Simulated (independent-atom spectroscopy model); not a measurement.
**LiSi: X-ray fluorescence**

Material: LiSi, density 1.853 g/cm³ (from a cell in the Crystallography Open Database). Calculated with the Sherman equation for a thick sample under monochromatic light: primary fluorescence only, ideal detector. Only a fixed set of main lines is modelled (Kα, Kβ; from Sc Lℓ, Lη, Lα, Lβ1-4,6,15, Lγ1-3; from Gd Mα and Mβ, which are rough), and Siegbahn partners within 80 eV are merged at their weighted mean. Lines under 1 keV or 0.3 % are left out.

Conditions: 22.163 keV photons, incidence 45°, take-off 45° from the surface.

```
energy (keV)  assignment  relative intensity  depth (μm)
       1.740    Si Kα1,2               100.0          13
       1.836    Si Kβ1,3                 3.2          15
```

The depth is the 1/e sampling depth of each line in this geometry.

No peak is listed for Li: its lines are not excited, lie outside the range or fall under the cut.
